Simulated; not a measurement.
# BaTiO3 (P1): notebook

One crystal, BaTiO3, is run at these levels: PBEsol+D3(BJ), BLYP+D3(BJ), PBE, LDA+U; tasks: relaxation of cell and atoms, single point.

All numbers are computed with an electronic-structure code; they aren't measurements. Logs are shortened: lines on timing, memory, paths and dates and some standing lists are left out, and cuts for length are marked.

## 1. The crystal as given

The typed cell holds 10 atoms: a = 6.106 Å, b = 5.370 Å, c = 6.060 Å, α = 78.35°, β = 124.86°, γ = 127.36°.

## 2. Relaxation of cell and atoms, PBEsol+D3(BJ)

Contents of input.yaml:

```yaml
crystal:
  lattice:
    - [4.53387605, -2.93796388, -2.84448813]
    - [-4.17915424, -2.17324007, 2.57872365]
    - [-4.67623927, 2.67137974, -2.77803116]
  atoms:
    - { symbol: Ba, position: [0.99294384, 0.49864198, 0.49912084] }
    - { symbol: Ba, position: [0.99811969, 0.99663923, 0.000137] }
    - { symbol: Ti, position: [0.49526869, 0.25090263, 0.73929018] }
    - { symbol: Ti, position: [0.49332958, 0.75157672, 0.24081355] }
    - { symbol: O, position: [0.5108239, 0.50216355, 0.01062875] }
    - { symbol: O, position: [0.51040972, 0.0023124, 0.5087025] }
    - { symbol: O, position: [0.49548448, 0.49573515, 0.49912776] }
    - { symbol: O, position: [0.49557131, 0.99266336, 0.99920158] }
    - { symbol: O, position: [0.01119185, 0.00686691, 0.50886708] }
    - { symbol: O, position: [0.00441694, 0.50249807, 0.00167076] }
hamiltonian:
  xc: pbesol
  pseudopotentials: { kind: paw }
  dispersion: d3bj
kpoints:
  mp_grid: { grid: [7, 7, 6] }
scf:
  occupations: { method: fermi_dirac, width: 0.05 }
output:
  forces: true
  stress: true
  eigenvalues: true
relax:
  f_tol: 0.01
  max_steps: 40
  cell: { stress_tol: 0.05 }
```

Potentials or basis: built-in PAW.

Run with:

```console
> dft run input.yaml --threads 4 --pin off --max-ram 11264MiB --backend cpu --events-out ev --progress --plain --runs-dir out
```

The program printed:

```text
Warning: RAYON_NUM_THREADS=4 ignored (pool sized by the plan → 4); use --threads N
Engine: dft, aarch64-unknown-linux-gnu
Pseudopotentials: kind: paw
Pseudopotential: Ba, paw, valence charge 10, recommended cutoff 420 eV (normal), Ba.paw
Pseudopotential: Ti, paw, valence charge 12, recommended cutoff 420 eV (normal), Ti.paw
Pseudopotential: O, paw, valence charge 6, recommended cutoff 420 eV (normal), O.paw
Functional definition: PBEsol
  exchange = pbesol_x
  correlation = pbesol_c
Crystal: 10 atoms, lattice volume = 126.341 Å³
Basis set: ecut = 420 eV, 2467 PW (Γ), exchange–correlation on 90×72×90 points (8 copies of the dense FFT grid, shifted against one another)
Bands: 50, of which v1, the nominal top of the filled ones, is band 40 counted from 1 (39 counted from 0)
Symmetry: 1 space group operations
Space group: P1 (ITA 1), of the structure as read, at distance tolerance 5.0e-5 Å
k-points: 148 of 294 (time reversal used)
Non-local potential: Ba, projectors of the file, l = 0: 3, l = 1: 2, l = 2: 2, l = 3: 2
Non-local potential: Ti, projectors of the file, l = 0: 3, l = 1: 2, l = 2: 3, l = 3: 1
Non-local potential: O, projectors of the file, l = 0: 2, l = 1: 2, l = 2: 1
PAW form: soft (Blöchl's): semilocal exchange-correlation on the pseudo side does not see the compensation charge
PAW frozen core: Ba, regenerated for the run's functional, and the local potential with it (the file was generated under x = pbe(κ = 0.804, μ = 0.2195149727645171), c = pbe(β = 0.06672455060314922))
PAW frozen core: Ti, regenerated for the run's functional, and the local potential with it (the file was generated under x = pbe(κ = 0.804, μ = 0.2195149727645171), c = pbe(β = 0.06672455060314922))
PAW frozen core: O, regenerated for the run's functional, and the local potential with it (the file was generated under x = pbe(κ = 0.804, μ = 0.2195149727645171), c = pbe(β = 0.06672455060314922))
PAW one-centre angular grid: Ba, 194 points (default); XC on 64 Gauss nodes
PAW one-centre angular grid: Ti, 590 points (default); XC on 64 Gauss nodes
PAW one-centre angular grid: O, 110 points (default); XC on 64 Gauss nodes
Initial density: superposition of atomic densities (neutral atoms: chi_scale 0, normalization atom), corrected by the library's trained network
Initial wavefunctions: pseudopotential atomic-orbital guess
Functional: x = pbesol(κ = 0.804, μ = 0.12345679012345678), c = pbesol(β = 0.046)
SCF iter   1: F=—  HF=-20054.620101 eV  |F-HF|=—  |Δ(HF+E_count)|=         —  Δρ=1.58e-2  dr2=2.60e-1  ethr=1.77e-3  ⟨swp⟩=7.5  Hψ=33039  notcnv=0  defer=41
preconditioner: auto → Resta (q_TF=auto, 2.528 Å⁻¹)  ε∞=6.0  [insulator: Δε(μ)=0.856 eV  Ē_g=11.822 eV  σ=0.050 eV  W_gap=1.00  n_scr=32 (ndim 8)  ℏωp=26.4 eV  f_vac=0.000  D(μ)=0.00/eV (n_scr^D=0)  ε∞_Penn≈6.0]
SCF iter   2: F=—  HF=-20054.558649 eV  |F-HF|=—  |Δ(HF+E_count)|=   6.15e-2  Δρ=3.73e-3  dr2=1.77e-2  ethr=3.25e-4  ⟨swp⟩=2.0  Hψ=12001  notcnv=0  defer=394
SCF iter   3: F=—  HF=-20054.556203 eV  |F-HF|=—  |Δ(HF+E_count)|=   2.45e-3  Δρ=1.18e-3  dr2=1.25e-3  ethr=2.21e-5  ⟨swp⟩=2.0  Hψ=10879  notcnv=0  defer=394
SCF iter   4: F=—  HF=-20054.556189 eV  |F-HF|=—  |Δ(HF+E_count)|=   1.43e-5  Δρ=1.50e-4  dr2=2.53e-5  ethr=1.56e-6  ⟨swp⟩=2.1  Hψ=10845  notcnv=0  defer=394
SCF iter   5: F=—  HF=-20054.556246 eV  |F-HF|=—  |Δ(HF+E_count)|=   5.67e-5  Δρ=4.26e-5  dr2=2.27e-6  ethr=3.16e-8  ⟨swp⟩=2.0  Hψ=12898  notcnv=0  defer=394
SCF iter   6: F=—  HF=-20054.556247 eV  |F-HF|=—  |Δ(HF+E_count)|=   8.29e-7  Δρ=1.03e-5  dr2=1.76e-7  ethr=2.84e-9  ⟨swp⟩=2.1  Hψ=11476  notcnv=0  defer=394
SCF iter   7: F=-20054.556247 eV  HF=-20054.556247 eV  |F-HF|=3.90e-9  |Δ(HF+E_count)|=   1.93e-8  Δρ=1.99e-6  dr2=7.86e-9  ethr=1.25e-10  ⟨swp⟩=11.1  Hψ=33084  notcnv=0
SCF 1 converged in 7 iterations: F = -20054.556247 eV  dr2 = 7.86e-9
relax step   1: F+E_penalty+E_count = -20054.55624671 eV  Δ(F+E_penalty+E_count) = +0.000e0 eV  max|allowed force component| = 8.854e-1 eV/Å  Δτ_max = 0.0000 Å  P = +4.617 GPa  Ω = 126.341 Å³  (7 SCF iters, dr2 threshold 1.00e-7 eV, accepted)
Crystal: 10 atoms, lattice volume = 126.758 Å³
Basis set: ecut = 420 eV, 2491 PW (Γ), exchange–correlation on 90×72×90 points (8 copies of the dense FFT grid, shifted against one another)
Initial density: handed on by an earlier stage of this run
Initial wavefunctions: those handed on with the density
[... 159 lines left out ...]
SCF iter   6: F=-20057.678116 eV  HF=-20057.678116 eV  |F-HF|=0.00e0  |Δ(HF+E_count)|=  3.64e-12  Δρ=1.22e-8  dr2=1.52e-13  ethr=1.00e-12  ⟨swp⟩=1.0  Hψ=7400  notcnv=0
SCF iter   7: F=-20057.678116 eV  HF=-20057.678116 eV  |F-HF|=3.64e-12  |Δ(HF+E_count)|=  7.28e-12  Δρ=4.03e-9  dr2=1.15e-14  ethr=1.00e-12  ⟨swp⟩=3.7  Hψ=21091  notcnv=0
SCF 14 converged in 7 iterations: F = -20057.678116 eV  dr2 = 1.15e-14
relax step  14: F+E_penalty+E_count = -20057.67811563 eV  Δ(F+E_penalty+E_count) = -1.747e-4 eV  max|allowed force component| = 4.729e-4 eV/Å  Δτ_max = 0.0000 Å  P = +0.001 GPa  Ω = 123.497 Å³  stress off target by 1.55e-2 GPa  SCF on the basis re-selected at this cell (its energy is not comparable with the rows above)  (7 SCF iters)
basis re-selected at this cell: Δ(F+E_penalty+E_count) = -1.747e-4 eV, ΔP = +0.001 GPa vs the last step (what re-selecting the basis moved, of the pressure what is left beyond the Pulay correction that the steps carried, after the strain that the cell walked since its last selection, with what the two solves' SCF thresholds leave and, on support functions, any second-order correction that the steps lacked; it is no measure of the basis error at this ecutwfc). This SCF's stress stands 1.55e-2 GPa from its target on what of the cell is left free (relax.cell.stress_tol is 5.00e-2 GPa) and its largest allowed force component is 4.73e-4 eV/Å (relax.f_tol is 1.00e-2 eV/Å): within both
SCF converged after 7 iterations
Free energy (F): -20057.678116 eV
Harris-Foulkes:  -20057.678116 eV  (|F-HF|=3.64e-12)
Internal energy: -20057.678116 eV  (E = F + TS)
E sigma→0 (E₀):  -20057.678116 eV
Fermi energy:    11.774631 eV
--- Per-component energies (eV) ---
  E_band       = -242.521071
  E_kinetic    = 1943.493385
  E_local      = -4106.709665  (includes V_loc(G=0)·N_el)
  E_nonlocal   = 414.694865
  E_hartree    = 1607.933801
  E_xc         = -974.750912
  E_vxc        = -1089.202716  (∫ρ·V_xc dr)
  E_paw        = -13234.705146  (= ΣΔE_a)
  E_vpaw       = -620.679162  (= ΣTr[D̂ρ^β])
  E_aug_tail   = 0.014620  (compensation charges beyond the density's cutoff)
  E_ewald      = -5705.693913
  E_disp       = -2.748513  (pairwise vdW)
  E_core_change = 0.793362  (= ΣΔE_core)
  E_smearing   = -0.000000  (= −TS)
  E_closure    = 0.000000  (closes the sum)
  Σ components = -20057.678116   (vs F -20057.678116, Δ=0.00e0)
--- Forces (eV/Å), atoms counted from 1 ---
  atom   1  Ba    -0.00009910    -0.00001143     0.00007807
  atom   2  Ba    -0.00022435    -0.00021031     0.00007528
  atom   3  Ti    -0.00019077    -0.00047295    -0.00003001
  atom   4  Ti    -0.00043201    -0.00040423    -0.00006479
  atom   5  O      0.00010412     0.00033553     0.00017558
  atom   6  O      0.00013884    -0.00009842     0.00016499
  atom   7  O      0.00019218     0.00046883    -0.00036116
  atom   8  O     -0.00002458     0.00015358    -0.00030313
  atom   9  O      0.00011063     0.00012363     0.00024473
  atom  10  O      0.00042506     0.00011576     0.00002050
  max |Σ_I F_I| component: 6.34e-8 eV/Å
--- Stress (GPa, compression-positive) ---
       -0.010715      -0.000672      -0.000025
       -0.000672       0.005080      -0.008964
       -0.000025      -0.008964       0.007738
  P = ⅓ Tr σ = 0.0007 GPa (0.007 kbar)
--- Band table (eV; the first three rows and the last of 148) ---
  k-point 0: bands = ["-45.2854", "-45.2821", "-21.7259", "-21.7252", "-21.7198", "-21.6693", "-21.6683", "-21.6632", "-13.8079", "-13.4781", "-6.1373", "-5.4714", "-5.4703", "-5.1875", "-5.1810", "-5.1790", "0.1394", "0.1411", "0.1475", "0.9836", "0.9841", "0.9852", "6.1526", "6.8129", "6.8144", "8.3681", "8.3700", "8.3930", "8.4591", "8.4596", "8.4607", "9.3810", "9.3819", "9.4918", "10.4021", "10.4886", "10.4903", "10.6637", "10.6671", "10.6751", "12.8051", "12.8127", "12.9094", "15.2020", "15.2047", "15.2057", "15.2714", "15.2738", "15.7773", "15.7839"]
  k-point 1: bands = ["-45.2852", "-45.2823", "-21.7222", "-21.7214", "-21.7163", "-21.6732", "-21.6722", "-21.6675", "-13.7788", "-13.4951", "-6.1422", "-5.4629", "-5.4618", "-5.3365", "-5.2128", "-5.2110", "0.2474", "0.2490", "0.4237", "0.9911", "0.9917", "1.1310", "6.3285", "6.9185", "6.9199", "8.0957", "8.1582", "8.3365", "8.3383", "8.3608", "8.3611", "9.0602", "9.0609", "9.5628", "9.9560", "10.3398", "10.3407", "10.4717", "10.4751", "10.5862", "13.0725", "13.0765", "13.0998", "15.0788", "15.1308", "15.1331", "15.5137", "15.5141", "16.1826", "16.1889"]
  k-point 2: bands = ["-45.2846", "-45.2829", "-21.7120", "-21.7112", "-21.7067", "-21.6837", "-21.6828", "-21.6787", "-13.7054", "-13.5439", "-6.1082", "-5.6595", "-5.4322", "-5.4309", "-5.2893", "-5.2876", "0.5138", "0.5154", "0.9592", "0.9595", "1.0358", "1.4266", "6.7083", "7.2093", "7.2107", "7.4548", "7.6752", "8.0454", "8.0468", "8.2697", "8.2717", "8.5603", "8.5622", "9.0150", "9.7623", "10.0692", "10.0718", "10.1267", "10.1303", "10.3512", "13.5954", "13.6103", "13.6110", "14.7329", "14.7426", "14.7445", "16.2633", "16.2661", "17.1613", "17.1665"]
  k-point 147: bands = ["-45.2845", "-45.2830", "-21.7261", "-21.7126", "-21.7042", "-21.6887", "-21.6800", "-21.6637", "-13.6948", "-13.5454", "-6.2061", "-5.7327", "-5.4342", "-5.3479", "-5.2986", "-5.2782", "0.5719", "0.7182", "1.0119", "1.0367", "1.1429", "1.3336", "6.4652", "7.0544", "7.2598", "7.3043", "7.7340", "7.8390", "8.1622", "8.2392", "8.3370", "8.4071", "8.6973", "9.1908", "9.4787", "9.9157", "9.9474", "10.0472", "10.1405", "10.4447", "13.2737", "13.8560", "13.9384", "14.5302", "14.7793", "14.9316", "15.5845", "16.8406", "17.1820", "17.2420"]
--- Relaxed structure (11 steps of the walk, 11 accepted, 3 SCFs on fresh bases) ---
  F+E_penalty+E_count = -20057.67811563 eV   max|allowed force component| = 4.729e-4 eV/Å   (the final SCF, on the basis selected at the relaxed cell)
  cell:  # Å, volume = 123.4969 Å³
    - [3.951706912831893, -2.792963436470144, -2.7937109920342267]
    - [-3.950512518654252, -2.7932335215311332, 2.7929476201936203]
    - [-3.956457813587202, 2.7912284190204093, -2.798197930821863]
  atoms:
    - { symbol: Ba, position: [0.9965506059619519, 0.49778159705580527, 0.49451063549030005] }
    - { symbol: Ba, position: [0.996547155440507, 0.9977765907509325, -0.0054909837479293604] }
    - { symbol: Ti, position: [0.48806196138593116, 0.243347334498476, 0.7318917494432697] }
    - { symbol: Ti, position: [0.4880611218696908, 0.743345252811646, 0.2318904482856238] }
    - { symbol: O, position: [0.5051380451913318, 0.5041644373373136, 0.009147055281602093] }
    - { symbol: O, position: [0.5051301836945747, 0.004155876851470215, 0.5091502342036561] }
    - { symbol: O, position: [0.505195347985011, 0.5005811767591232, 0.5090914581869199] }
    - { symbol: O, position: [0.5051898833496969, 1.0005749948448175, 1.009091748475193] }
    - { symbol: O, position: [0.008844856630094683, 0.0041350698521037755, 0.5091386996332116] }
    - { symbol: O, position: [0.008840838491210562, 0.5041376692383127, 0.009138954748153516] }
```

It took 5.7 min on 4 threads of Arm Neoverse V2, shared host; peak memory 0.99 GiB.

Results:

```yaml
Free_energy: -20057.6781 eV
Relaxed_volume: 12.35 Å³/atom
Relaxed_cell: a = 5.588 Å, b = 5.587 Å, c = 5.592 Å, α = 89.97°, β = 119.98°, γ = 120.01°
Space_group_after_relaxing_to_0.05_Å: R3m (No. 160)
Energy_gained_by_relaxing: 312.2 meV/atom
Ionic_steps: 14
Pressure_after_relaxing: 0.0 GPa
Band_gap_on_the_k_mesh: 2.13 eV
```

The path:
```csv
step,energy change (eV),largest force (eV/Å),volume (Å³)
1,0.0000,0.9800,126.34
2,-1.5280,0.5940,126.76
3,-2.6044,0.3406,123.35
4,-2.9777,0.3133,122.85
5,-2.9883,0.0689,123.10
6,-2.9927,0.0044,122.88
7,-2.9928,0.0007,122.88
8,-3.1062,0.0039,122.88
9,-3.1184,0.0105,123.27
10,-3.1183,0.0367,123.44
11,-3.1187,0.0017,123.45
12,-3.1218,0.0018,123.45
13,-3.1217,0.0006,123.50
14,-3.1219,0.0006,123.50
```

Final structure:
```yaml
crystal:
  lattice:
    - [3.95171, -2.79296, -2.79371]
    - [-3.95051, -2.79323, 2.79295]
    - [-3.95646, 2.79123, -2.79820]
  atoms:
    - { symbol: Ba, position: [0.99655, 0.49778, 0.49451] }
    - { symbol: Ba, position: [0.99655, 0.99778, 0.99451] }
    - { symbol: Ti, position: [0.48806, 0.24335, 0.73189] }
    - { symbol: Ti, position: [0.48806, 0.74335, 0.23189] }
    - { symbol: O, position: [0.50514, 0.50416, 0.00915] }
    - { symbol: O, position: [0.50513, 0.00416, 0.50915] }
    - { symbol: O, position: [0.50520, 0.50058, 0.50909] }
    - { symbol: O, position: [0.50519, 0.00057, 0.00909] }
    - { symbol: O, position: [0.00884, 0.00414, 0.50914] }
    - { symbol: O, position: [0.00884, 0.50414, 0.00914] }
```

Caveat: odd divisions of the mesh miss points on the zone boundary, where band edges often lie, so the gap on the mesh can be too wide; the plane-wave basis is chosen anew once the cell has moved, so the energies of steps on either side of that aren't comparable; the pressure holds a Pulay correction of +0.6 GPa for the finite cutoff; spin-orbit coupling is left out, which moves the levels of the heavy elements; the PAW data sets come from PBE, with cores solved anew for the run's functional, which leaves a small shift of forces and pressure.

## 3. Relaxation of cell and atoms, BLYP+D3(BJ)

input.yaml, as its differences from that of step 2:

```diff
@@ -17,3 +17,3 @@
 hamiltonian:
-  xc: pbesol
+  xc: blyp
   pseudopotentials: { kind: paw }
```

Potentials or basis: built-in PAW.

Run with:

```console
> dft run input.yaml --threads 4 --pin off --max-ram 11264MiB --backend cpu --events-out ev --progress --plain --runs-dir out
```

The program printed:

```text
Warning: RAYON_NUM_THREADS=4 ignored (pool sized by the plan → 4); use --threads N
[... 5 set-up lines as earlier in the session ...]
Functional definition: BLYP
  parameter beta = 0.0042
  parameter a = 0.04918
  parameter b = 0.132
  parameter c = 0.2533
  parameter d = 0.349
[... 280 lines left out ...]
  k-point 147: bands = ["-45.8975", "-45.8964", "-22.2534", "-22.2480", "-22.2397", "-22.2291", "-22.2245", "-22.2077", "-14.3385", "-14.2323", "-6.3425", "-5.9173", "-5.6477", "-5.5886", "-5.5588", "-5.5420", "0.1481", "0.2442", "0.4763", "0.5035", "0.5840", "0.7298", "6.4178", "6.9570", "7.1205", "7.2086", "7.5553", "7.6091", "7.9791", "7.9892", "8.2125", "8.2218", "8.4935", "8.9072", "9.1852", "9.5783", "9.6457", "9.7456", "9.7556", "10.1017", "13.0581", "13.4775", "13.6219", "13.9988", "14.2610", "14.4187", "15.0340", "16.1411", "16.4093", "16.9513"]
--- Relaxed structure (13 steps of the walk, 12 accepted, 3 SCFs on fresh bases) ---
  F+E_penalty+E_count = -20387.62591402 eV   max|allowed force component| = 1.060e-3 eV/Å   (the final SCF, on the basis selected at the relaxed cell)
  cell:  # Å, volume = 130.6411 Å³
    - [4.0262349527093955, -2.842926035177497, -2.8431506275599268]
    - [-4.025116392307958, -2.840239549450607, 2.8387315714496344]
    - [-4.039874171869112, 2.837143171948797, -2.8574212899113833]
  atoms:
    - { symbol: Ba, position: [0.993590814436629, 0.49600493118564465, 0.4901175697489694] }
    - { symbol: Ba, position: [0.9935922035170527, 0.9960064675227638, -0.00988168017060679] }
    - { symbol: Ti, position: [0.4811322221517504, 0.23931763835265188, 0.7215665026798972] }
    - { symbol: Ti, position: [0.48113199649675764, 0.7393164935162536, 0.22156645855216298] }
    - { symbol: O, position: [0.5069338902487378, 0.5073701716571326, 0.014073882920740799] }
    - { symbol: O, position: [0.5069342202077547, 0.007372207880146673, 0.5140777094321786] }
    - { symbol: O, position: [0.5073615878667264, 0.5001194996041018, 0.5139787310156223] }
    - { symbol: O, position: [0.5073625884782589, 1.0001227735967477, 1.0139786218175144] }
    - { symbol: O, position: [0.014760815064799454, 0.007185263590796588, 0.5140416172900738] }
    - { symbol: O, position: [0.014759661531533047, 0.5071845530937603, 0.014040586713447184] }
```

Run time: 6.7 min. Hardware: 4 threads of Arm Neoverse V2, shared host; peak memory 1 GiB.

Results:

- Free energy: -20387.6259 eV
- Relaxed volume: 13.06 Å³/atom
- Relaxed cell: a = 5.690 Å, b = 5.686 Å, c = 5.704 Å, α = 89.84°, β = 119.96°, γ = 120.05°
- Space group after relaxing (to 0.05 Å): R3m (No. 160)
- Energy gained by relaxing: 323.9 meV/atom
- Ionic steps: 15
- Pressure after relaxing: 0.0 GPa
- Band gap on the k mesh: 2.43 eV

The path:
```csv
step,energy change (eV),largest force (eV/Å),volume (Å³)
1,0.0000,1.0472,126.34
2,-1.4759,0.5996,129.63
3,-2.5830,0.3484,128.91
4,-3.0020,0.2633,128.24
5,-3.0290,0.0499,129.39
6,-3.0309,0.0116,129.79
7,-3.0319,0.0022,129.59
8,-3.2064,0.0060,129.59
9,-3.2304,0.0141,130.52
10,-3.2315,0.0037,130.66
11,-3.2315,0.0035,130.66
12,-3.2318,0.0009,130.62
13,-3.2385,0.0012,130.62
14,-3.2389,0.0014,130.64
15,-3.2391,0.0014,130.64
```

Final structure:
```yaml
crystal:
  lattice:
    - [4.02623, -2.84293, -2.84315]
    - [-4.02512, -2.84024, 2.83873]
    - [-4.03987, 2.83714, -2.85742]
  atoms:
    - { symbol: Ba, position: [0.99359, 0.49600, 0.49012] }
    - { symbol: Ba, position: [0.99359, 0.99601, 0.99012] }
    - { symbol: Ti, position: [0.48113, 0.23932, 0.72157] }
    - { symbol: Ti, position: [0.48113, 0.73932, 0.22157] }
    - { symbol: O, position: [0.50693, 0.50737, 0.01407] }
    - { symbol: O, position: [0.50693, 0.00737, 0.51408] }
    - { symbol: O, position: [0.50736, 0.50012, 0.51398] }
    - { symbol: O, position: [0.50736, 0.00012, 0.01398] }
    - { symbol: O, position: [0.01476, 0.00719, 0.51404] }
    - { symbol: O, position: [0.01476, 0.50718, 0.01404] }
```

Caveat: odd divisions of the mesh miss points on the zone boundary, where band edges often lie, so the gap on the mesh can be too wide; the plane-wave basis is chosen anew once the cell has moved, so the energies of steps on either side of that aren't comparable; the pressure holds a Pulay correction of +0.6 GPa for the finite cutoff; spin-orbit coupling is left out, which moves the levels of the heavy elements; the PAW data sets come from PBE, with cores solved anew for the run's functional, which leaves a small shift of forces and pressure. BLYP gaps usually lie below the measured ones, often by a third to a half.

[end of part 1 of 2]
